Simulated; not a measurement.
Runs of the program on FeCu. It takes space group Cmmm (No. 65, orthorhombic). The conventional cell has a = 2.877 Å, b = 3.976 Å, c = 4.138 Å, α = 90.00°, β = 90.00°, γ = 90.00°. Cu (site symmetry mmm) is surrounded by 4 Cu at 2.45 Å and 4 Fe at 2.52 Å. Fe (site symmetry mmm) has 4 Fe at 2.45 Å and 4 Cu at 2.52 Å as nearest neighbours. The cell comes from a database or a generator and needn't be the stable form of this composition.

```csv
spin,k mesh,gap on the mesh (eV),pressure (GPa),moment (μB)
"collinear, antiferromagnetic start",11 × 11 × 7,none,1.0,2.56
off,11 × 11 × 7,none,(a),-
"collinear, ferrimagnetic start",11 × 11 × 7,none,1.0,2.56
"collinear, ferromagnetic start",11 × 11 × 7,none,1.0,2.56
"non-collinear, random start",8 × 8 × 5,none,1.4,2.59
"collinear, random start",11 × 11 × 7,none,1.0,2.56
```

Alike in all rows: task single point; level PBE; potentials or basis built-in PAW; cell as given; cutoff (eV) 420; smearing fermi-dirac 0.05 eV.

**Question.** Estimate the missing entries.

**Answer.** (a) -9.3.

A gap of «none» marks a metal or a gap under the smearing width.

Run times: 6 timed runs behind this (PBE single point; inputs of 2 atoms) took 2.3 to 31 s of wall time each (median 8.6 s), on 2 threads of Arm Neoverse V1. Launch command: `dft run input.yaml --threads 2 --pin off --max-ram 5632MiB --backend cpu --events-out ev --progress --plain --runs-dir out`. The hosts were shared, and the program was a development build.
